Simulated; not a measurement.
Predict the output of the script below (unnamed code's Python interface).

`run_plan.py`
```python
'''What the engine would do for GaSe, without solving.'''

import warnings

import dft as az

warnings.simplefilter('ignore', az.DeckWarning)

cell = (
    az.Lattice.from_parameters(3.774181, 3.774181, 26.114096, alpha=90, beta=90, gamma=120)
    .space_group(160)
    .atom('Ga', [0.0, 0.0, 0.046813])
    .atom('Ga', [2 / 3, 1 / 3, 0.286873])
    .atom('Se', [2 / 3, 1 / 3, 0.091006])
    .atom('Se', [1 / 3, 2 / 3, 0.242641])
    .primitive()
)

job = (
    cell.calculation()
    .functional('pbesol')
    .kpoints(6, 6, 6, center='gamma')
    .occupations('Fixed')
)
session = job.session()
print('features:', ', '.join(session.active_features))
print('SCF threshold (eV):', session.dr2_threshold)
planned = session.plan(dry_run=True)
told = planned.describe()
for name in ('ecut_ev', 'ecutrho_ev', 'n_bands', 'nominal_top_band', 'n_pw_range', 'fft_dense', 'fft_smooth', 'n_sym_ops', 'cell_volume_ang3'):
    print(f'{name:18s} {told[name]}')
for notice in planned.prep()['deck_notices']:
    print('resolved:', notice['kind'])
```

Output of `python run_plan.py`:
```text
features: AnyPaw, Paw, PbeFamilyXc, GeneratedGeometry, StepOccupations
SCF threshold (eV): 1e-07
ecut_ev            420.0
ecutrho_ev         1680.0
n_bands            35
nominal_top_band   29
n_pw_range         [2074, 2117]
fft_dense          [27, 27, 60]
fft_smooth         [25, 25, 60]
n_sym_ops          6
cell_volume_ang3   107.38158776690898
resolved: crystallographic_orbits
resolved: space_group_sites
resolved: cutoff_auto_derived
resolved: cutoff_auto_derived
resolved: fft_grid_basis_resolved
resolved: n_bands_auto_derived
resolved: mixing_algorithm_auto_resolved
resolved: check_enabled
```

The structure comes from a database and needn't be a stable phase.

Run time: the run behind this (4 atoms in its input) took 0.7 s of wall time on one thread of Arm Neoverse V1. The host was shared, and the program was a development build.
